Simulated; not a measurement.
Crystal: Cs.

```
Cs
1.0
    -3.12847    3.12847    3.12847
     3.12847   -3.12847    3.12847
     3.12847    3.12847   -3.12847
Cs
1
Direct
  0.00000 0.00000 0.00000
```

Base run:

| Property | Result |
| --- | --- |
| Program | unnamed code |
| Functional | LDA |
| Potentials or basis | all-electron LAPW, scalar-relativistic |
| Cutoff | 42 eV |
| Density cutoff | 169 eV |
| Basis error allowed | 0.001 eV/atom |
| k mesh | 6 × 6 × 6 |
| Occupations | fermi-dirac, width 0.05 eV |
| Spin | no spin polarisation |

Its results: pressure -0.4 GPa.

Q: The run is repeated on the same cell with these changes: functional from LDA to r2SCAN. What comes out?

A: Pressure 0.0 GPa.

Not every run made on this cell is shown here.

Time and hardware: of two timed runs behind this, the shorter needed 1.8 s of wall time and the longer 2.8 s, on one thread of Arm Neoverse V1. The hosts were shared, so the times are rough. The program was a development build.
